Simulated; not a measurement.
Compressing HgO: a fit and a missing row

HgO, Fm-3m, a = 4.880 Å. This isn't the usual stable structure of the compound. The program: PBE+D3(BJ), PAW, 420 eV, Γ-centred 14×14×14 mesh on 2 atoms, Gaussian smearing 0.10 eV; no spin polarisation. Symmetry fixes shape and atoms, so the cell is only scaled; pressure is positive in compression.

| V (Å³/atom) | P (GPa) |
| --- | --- |
| 12.781 | ? |
| 13.217 | 14.59 |
| 13.653 | 8.81 |
| 14.088 | 4.00 |
| 14.524 | 0.00 |
| 14.960 | -3.34 |
| 15.396 | -6.11 |
| 15.977 | -9.07 |

**Question.** Take V0 = 14.524 Å³/atom, fit the third-order Birch–Murnaghan form to the other rows, and predict the missing pressure.

**Answer.** With the Eulerian strain f = ½[(V0/V)^(2/3) − 1] and y = P/[3f(1 + 2f)^(5/2)], the form is the line y = B0 + 1.5 B0 (B0′ − 4) f. Rows (f, y): 0.03244, 128.1; 0.02105, 125.8; 0.01026, 123.5; -0.00976, 119.8; -0.01906, 117.8; -0.03079, 115.1. Means f = 0.0006900, y = 121.68; Σ(Δf)² = 0.003004, ΣΔfΔy = 0.6086; the slope is their ratio. y = 121.5 + 202.6 f GPa, so B0 = 121.5 GPa and B0′ = 4 + 2 × (202.6)/(3 × 121.5) = 5.11. At V = 12.781, f = 0.04448, y = 130.51 and P = 21.55 GPa. The run gave 21.52 GPa, so the fit is 0.03 GPa too high, a small miss on the scale of the series.

Spin–orbit coupling is left out, which can shift energies with elements as heavy as these.

Cost: 8 runs of about 0.42 core-minutes in all, on Intel Xeon 6975P-C (Granite Rapids) (shared hosts).